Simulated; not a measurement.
**A plane-wave run on ZrRh**

Input file of the program:

```yaml
crystal:
  lattice:
    - [3.341179, 0.0, 0.0]
    - [0.0, 3.341179, 0.0]
    - [0.0, 0.0, 3.341179]
  atoms:
    - { symbol: Zr, position: [0.5, 0.5, 0.5] }
    - { symbol: Rh, position: [0.0, 0.0, 0.0] }
  symmetry: { tolerance: 0.0003 }
kpoints:
  mp_grid: { grid: [10, 10, 10], shift: [0, 0, 0] }
  band_path:
    path:
      - [0.0, 0.0, 0.0]
      - [0.0, 0.5, 0.0]
      - [0.5, 0.5, 0.0]
      - [0.0, 0.0, 0.0]
      - [0.5, 0.5, 0.5]
      - [0.0, 0.5, 0.0]
      - [0.5, 0.5, 0.5]
      - [0.5, 0.5, 0.0]
    npoints: 8
magnetization:
  spin_polarized: false
scf:
  occupations: { method: fermi_dirac }
  lower_state_search: "off"
  max_iter: 200
hamiltonian:
  pseudopotentials: { kind: paw }
  xc: pbe
basis:
  ecutwfc: 420
  fft_grid_basis: typed
output:
  forces: true
  stress: true
  eigenvalues: true
  bader: true
  populations: true
  elf: true
  write_potential: true
  volumetric_format: npy
  dos:
    e_range: [-12, 8]
    de: 0.05
    projected: { site_lists: { Rh: [Rh], Zr: [Zr] } }
checkpoint:
  read: saved_state
```

The saved state is an earlier solution for the same cell, perhaps on another mesh. 

Excerpt of what it printed:

```
SCF iter   1: F=—  Δρ=3.81e-3  dr2=1.06e-2
SCF iter   2: F=—  Δρ=1.76e-3  dr2=2.17e-3
SCF iter   3: F=—  Δρ=2.21e-4  dr2=9.71e-6
SCF iter   4: F=—  Δρ=8.17e-5  dr2=1.78e-6
SCF iter   5: F=-10588.2471 eV  Δρ=7.12e-6  dr2=1.04e-8
SCF iter   6: F=-10588.2471 eV  Δρ=9.05e-7  dr2=2.11e-10
Free energy (F): -10588.2471 eV
Harris-Foulkes:  -10588.2471 eV  (|F-HF|=1.27e-10)
Internal energy: -10588.1810 eV  (E = F + TS)
E sigma→0 (E₀):  -10588.2140 eV
Entropy (-TS):   -0.0660 eV (-33.016 meV/atom)
Fermi energy:    17.1987 eV
--- Per-component energies (eV) ---
  E_band       = -236.9479
  E_kinetic    = 904.7466
  E_local      = -2546.4883  (includes V_loc(G=0)·N_el)
  E_nonlocal   = 434.8608
  E_hartree    = 895.5838
  E_xc         = -383.2881
  E_vxc        = -469.0414  (∫ρ·V_xc dr)
  E_paw        = -6541.1723  (= ΣΔE_a)
  E_vpaw       = -352.1933  (= ΣTr[D̂ρ^β])
  E_aug_tail   = 0.0009  (compensation charges beyond the density's cutoff)
  E_ewald      = -3352.4244
  E_smearing   = -0.0660  (= −TS)
--- Stress (GPa, compression-positive) ---
       -6.2923       0.0000       0.0000
        0.0000      -6.2923       0.0000
        0.0000       0.0000      -6.2923
  P = ⅓ Tr σ = -6.2923 GPa (-62.923 kbar)
--- Bader charges: 2 sites ---
  site symbol  charge [e]  shift [e]
     0     Zr      1.4474     0.0000
     1     Rh     -1.4474     0.0000
```

Absolute energies hang on the potentials; compare differences alone.

Origin: a database entry at a rescaled volume.

The run behind this (2 atoms in its input) needed 9.3 s of wall time on one thread (processor not recorded). The program was a development build.
